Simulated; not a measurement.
## ZrH: enthalpy against pressure

ZrH, P4_2/mmc, a = 3.190 Å, c = 4.991 Å. The structure is a COD entry; whether it is the stable form wasn't checked. The program: PBEsol, PAW, 420 eV, Γ-centred 14×14×8 mesh on 4 atoms, Gaussian smearing 0.10 eV; no spin polarisation. Cell and atoms are relaxed at each pressure, and no other structure is tried, so the rows at high pressure may lie past a change of phase. y is the enthalpy over the state at zero pressure; there V0 = 12.698 Å³/atom. The pressures are the targets, met within 0.02 GPa.

| P (GPa) | y (eV/atom) |
| --- | --- |
| -3.0 | -0.2408 |
| 0.0 | 0.0000 |
| 3.0 | 0.2350 |
| 8.0 | ? |
| 15.0 | 1.1269 |
| 30.0 | 2.1588 |
| 60.0 | 4.0235 |

Question: Fit y = c1 P + c2 P² + c3 P³ to the other rows, say what c1 and c2 mean, and predict the missing value.

Answer: Least squares on the rows shown. y = 0.078985 P − 0.00027051 P² + 1.1955×10⁻⁶ P³. Since dH/dP = V, c1 is V0: 0.078985 eV/GPa × 160.2 = 12.653 Å³ against 12.698; c2 = −V0/(2B0) gives B0 = 146 GPa, where a Birch–Murnaghan fit to the volumes of the same runs (not shown) gives 122 GPa: a cubic over this range folds the higher terms into c2. At P = 8.0 the fit asked for gives 0.6152 eV/atom. The run gave 0.6151 eV/atom, so the fit is 0.0001 eV/atom too high, within the rms miss on the fitted rows (0.0008 eV/atom).

The mesh isn't the same in all rows (14×14×8, 14×14×10).

Cost: 7 of the runs behind this (inputs of 4 atoms) needed 32 to 53 s of wall time each (median 38 s), on one thread of Arm Neoverse V1 or Arm Neoverse V2. Of these: PBEsol cell relaxation, 38 s. Launch command of the longest: `dft run input.yaml --threads 1 --pin off --max-ram 2560MiB --backend cpu --events-out ev --progress --plain --runs-dir out`. The hosts were shared, and the program was a development build.
